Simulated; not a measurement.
ScB2: the effect of exx share

The system is ScB2.

```
Sc B
1.0
     3.15000    0.00000    0.00000
    -1.57500    2.72798    0.00000
     0.00000    0.00000    3.52000
Sc B
1 2
Direct
  0.00000 0.00000 0.00000
  0.66667 0.33333 0.50000
  0.33333 0.66667 0.50000
```

Alike in all runs:

| Quantity | Value |
| --- | --- |
| Program | unnamed code |
| Task | single point |
| Functional | r2SCAN0 form with a typed share of exact exchange |
| Potentials or basis | built-in PAW |
| Cutoff | 500 eV (not typed: the program's choice for these potentials) |
| k mesh | 6 × 6 × 4 |
| Occupations | fermi-dirac, width 0.05 eV |
| Spin | no spin polarisation |
| Share of exact exchange | 0.5 |

Q: One run gave: pressure -3.3 GPa. Which exx share did it use?
A. 0.15
B. 0.1
C. 0
D. 0.5

A: D.

| exx share | pressure (GPa) |
| --- | --- |
| 0 | -0.9 |
| 0.1 | -1.6 |
| 0.15 | -1.9 |
| 0.5 | -3.3 |

Caveats: all runs use coarse meshes; the PAW data sets come from PBE, with cores solved anew for the run's functional, which leaves a small shift of forces and pressure; the thresholds are loose for stress (some runs).

Time and hardware: 4 timed runs behind this (inputs of 3 atoms) took 0.69 to 21 s of wall time each, on 2 threads of Intel Xeon 6975P-C (Granite Rapids). The hosts were shared, so the times are rough. The program was a development build.
